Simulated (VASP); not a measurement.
# CaS in VASP 6.6.1, single-point calculation

INCAR

```
EDIFF = 1E-7
PREC = Accurate
NBANDS = 15
NSW = 0
NELM = 120
LCHARG = .FALSE.
ISIF = 2
SIGMA = 0.01
LREAL = .FALSE.
ALGO = Normal
ISMEAR = 0
LWAVE = .FALSE.
IBRION = -1
ENCUT = 520
LASPH = .TRUE.
METAGGA = MBJ
```

KPOINTS

```
KPOINTS created by Atomic Simulation Environment
0
Gamma
8 8 8
0 0 0
```

POSCAR

```
Ca S
 1.0000000000000000
    -0.0000000000000000    2.8479357440312478    2.8479357440312478
     2.8479357440312478   -0.0000000000000000    2.8479357440312478
     2.8479357440312478    2.8479357440312478   -0.0000000000000000
 Ca  S
   1   1
Cartesian
  0.0000000000000000 -0.0000000000000000 -0.0000000000000000
  2.8479357440312478  2.8479357440312478  2.8479357440312478
```

The recommended PBE PAW datasets give the neutral cell 16 valence electrons.

Command

```
mpirun -np 1 vasp_std
```

**Question.** How does this run end, and what does it give?

**Answer.** It converged. Results: gap between bands v and c on the k mesh 3.43 eV; least direct gap on the k mesh 4.14 eV. Band v is the last that the valence electrons fill when counted band by band, and c is the next.

OSZICAR

```
N       E                     dE             d eps       ncg     rms          rms(c)
DAV:   1     0.191928100394E+03    0.19193E+03   -0.75501E+03   870   0.996E+02
DAV:   2     0.821051924302E+02   -0.10982E+03   -0.10412E+03  1087   0.249E+02
DAV:   3     0.776256054677E+02   -0.44796E+01   -0.44132E+01  1282   0.467E+01
DAV:   4     0.773904429571E+02   -0.23516E+00   -0.23501E+00  1144   0.945E+00
DAV:   5     0.773890875961E+02   -0.13554E-02   -0.13553E-02  1216   0.749E-01    0.878E+00
DAV:   6     0.761831260323E+02   -0.12060E+01   -0.57048E+00  1243   0.171E+01    0.114E+01
DAV:   7     0.755390251139E+02   -0.64410E+00   -0.16617E+00   933   0.106E+01    0.147E+01
DAV:   8     0.767664344204E+02    0.12274E+01   -0.99291E-01  1003   0.613E+00    0.614E+00
DAV:   9     0.770424026753E+02    0.27597E+00   -0.46780E-01   968   0.536E+00    0.623E+00
DAV:  10     0.774507531818E+02    0.40835E+00   -0.77706E-02  1059   0.243E+00    0.634E+00
...
DAV:  60     0.781810448384E+02   -0.15051E-04   -0.15677E-10   456   0.987E-05    0.250E-04
DAV:  61     0.781810344800E+02   -0.10358E-04   -0.33996E-11   456   0.450E-05    0.123E-04
DAV:  62     0.781810249018E+02   -0.95782E-05   -0.79187E-11   456   0.585E-05    0.101E-04
DAV:  63     0.781810201507E+02   -0.47511E-05   -0.24952E-11   456   0.386E-05    0.828E-05
DAV:  64     0.781810143412E+02   -0.58096E-05   -0.13196E-11   456   0.268E-05    0.255E-06
DAV:  65     0.781810116038E+02   -0.27374E-05   -0.92201E-12   456   0.218E-05    0.254E-06
DAV:  66     0.781810114928E+02   -0.11096E-06    0.13152E-12   456   0.112E-05    0.794E-06
DAV:  67     0.781810111322E+02   -0.36060E-06   -0.97693E-13   456   0.593E-06    0.602E-07
DAV:  68     0.781810111428E+02    0.10573E-07   -0.16030E-12   456   0.283E-06
   1 F= 0.78181011E+02 E0= 0.78181011E+02  d E =-.512671E-32
```

The MBJ potential has no energy functional, so only its levels carry meaning.

On sound settings r²SCAN gives a gap of 2.80 eV on its mesh and a pressure of 0.3 GPa for the intended cell.

Timing: the VASP run behind this (2 atoms in its input) took 2.2 min of wall time on one MPI rank of Intel Xeon Platinum 8488C. The host was shared, so the time is rough.
